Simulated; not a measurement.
Start of a relaxation, 1 CHF3 a cell, flat, over a top O site (ZrO$_{2}$, Fm-3m (No. 225), (1 1 1) face):

```yaml
crystal:
  lattice:
    - [7.19490, 0.00000, 0.00000]
    - [-3.59745, 6.23097, 0.00000]
    - [0.00000, 0.00000, 26.91317]
  atoms:
    - { symbol: O, position: [0.50000, 0.50000, 0.29725] }
    - { symbol: O, position: [0.50000, 0.00000, 0.29725] }
    - { symbol: O, position: [0.00000, 0.50000, 0.29725] }
    - { symbol: O, position: [0.00000, 0.00000, 0.29725] }
    - { symbol: Zr, position: [0.33333, 0.16667, 0.32454] }
    - { symbol: Zr, position: [0.33333, 0.66667, 0.32454] }
    - { symbol: Zr, position: [0.83333, 0.16667, 0.32454] }
    - { symbol: Zr, position: [0.83333, 0.66667, 0.32454] }
    - { symbol: O, position: [0.66667, 0.33333, 0.35182] }
    - { symbol: O, position: [0.66667, 0.83333, 0.35182] }
    - { symbol: O, position: [0.16667, 0.33333, 0.35182] }
    - { symbol: O, position: [0.16667, 0.83333, 0.35182] }
    - { symbol: O, position: [0.83333, 0.66667, 0.40639] }
    - { symbol: O, position: [0.83333, 0.16667, 0.40639] }
    - { symbol: O, position: [0.33333, 0.66667, 0.40639] }
    - { symbol: O, position: [0.33333, 0.16667, 0.40639] }
    - { symbol: Zr, position: [0.66667, 0.33333, 0.43342] }
    - { symbol: Zr, position: [0.66667, 0.83333, 0.43342] }
    - { symbol: Zr, position: [0.16667, 0.33333, 0.43342] }
    - { symbol: Zr, position: [0.16667, 0.83333, 0.43342] }
    - { symbol: O, position: [0.00000, 0.50000, 0.46116] }
    - { symbol: O, position: [0.00000, 0.00000, 0.46116] }
    - { symbol: O, position: [0.50000, 0.50000, 0.46116] }
    - { symbol: O, position: [0.50000, 0.00000, 0.46116] }
    - { symbol: O, position: [0.16667, 0.83333, 0.51377] }
    - { symbol: O, position: [0.16667, 0.33333, 0.51377] }
    - { symbol: O, position: [0.66667, 0.83333, 0.51377] }
    - { symbol: O, position: [0.66667, 0.33333, 0.51377] }
    - { symbol: Zr, position: [0.00000, 0.50000, 0.54124] }
    - { symbol: Zr, position: [0.00000, 0.00000, 0.54124] }
    - { symbol: Zr, position: [0.50000, 0.50000, 0.54124] }
    - { symbol: Zr, position: [0.50000, 0.00000, 0.54124] }
    - { symbol: O, position: [0.33333, 0.66667, 0.57092] }
    - { symbol: O, position: [0.33333, 0.16667, 0.57092] }
    - { symbol: O, position: [0.83333, 0.66667, 0.57092] }
    - { symbol: O, position: [0.83333, 0.16667, 0.57092] }
    - { symbol: F, position: [0.83120, 0.47916, 0.66270] }
    - { symbol: C, position: [0.72775, 0.27012, 0.67981] }
    - { symbol: F, position: [0.83333, 0.16667, 0.66270] }
    - { symbol: F, position: [0.51871, 0.16453, 0.66270] }
    - { symbol: H, position: [0.72775, 0.27012, 0.72103] }
```

The calculation used DFT PBE+D3(BJ), scalar-relativistic, plane waves, PAW. Cutoff 420 eV; k points 3×3×1 on the computed 41-atom cell (Γ-centred); Gaussian smearing, width 0.05 eV; no spin polarisation. A dipole correction removes the field between periodic images along c.

Atoms 1, 2, 3, 4, 5, 6, 7, 8, 9, 10, 11, 12, 13, 14, 15, 16 (counted from 1) are held. The cell is fixed. Force threshold 0.04 eV/Å.

Task: Where does it end?

Result: The energy falls by 0.341 eV in 13 steps, to:

```
CELL_PARAMETERS angstrom
7.19490 0.00000 0.00000
-3.59745 6.23097 0.00000
0.00000 0.00000 26.91317
ATOMIC_POSITIONS crystal
O 0.50000 0.50000 0.29725
O 0.50000 0.00000 0.29725
O 0.00000 0.50000 0.29725
O 0.00000 0.00000 0.29725
Zr 0.33333 0.16667 0.32454
Zr 0.33333 0.66667 0.32454
Zr 0.83333 0.16667 0.32454
Zr 0.83333 0.66667 0.32454
O 0.66667 0.33333 0.35182
O 0.66667 0.83333 0.35182
O 0.16667 0.33333 0.35182
O 0.16667 0.83333 0.35182
O 0.83333 0.66667 0.40639
O 0.83333 0.16667 0.40639
O 0.33333 0.66667 0.40639
O 0.33333 0.16667 0.40639
Zr 0.66672 0.33329 0.43358
Zr 0.66688 0.83348 0.43339
Zr 0.16653 0.33312 0.43339
Zr 0.16654 0.83346 0.43333
O 0.99802 0.49901 0.46107
O 0.99986 0.00010 0.46173
O 0.50108 0.49898 0.46086
O 0.50101 0.00197 0.46106
O 0.16882 0.83130 0.51346
O 0.16968 0.33824 0.51346
O 0.66175 0.83038 0.51348
O 0.66638 0.33355 0.51473
Zr 0.00194 0.50129 0.54113
Zr 0.99969 0.00036 0.54185
Zr 0.49943 0.50054 0.54084
Zr 0.49869 0.99807 0.54114
O 0.33289 0.66698 0.57197
O 0.32856 0.16436 0.57069
O 0.83573 0.67145 0.57067
O 0.83612 0.16408 0.57005
F 0.88026 0.41479 0.66878
C 0.76867 0.22267 0.69165
F 0.88050 0.11847 0.68823
F 0.57832 0.10574 0.66836
H 0.74196 0.24607 0.73087
```

The end is the local minimum or symmetric point that this start leads to. The slab is only 7.3 Å thick, so the energy isn't converged with thickness.

The reference crystal is the fluorite-type form of ZrO2, which isn't its usual structure.

Cost: 1 run of about 54 core-minutes, on Arm Neoverse V2 (shared hosts).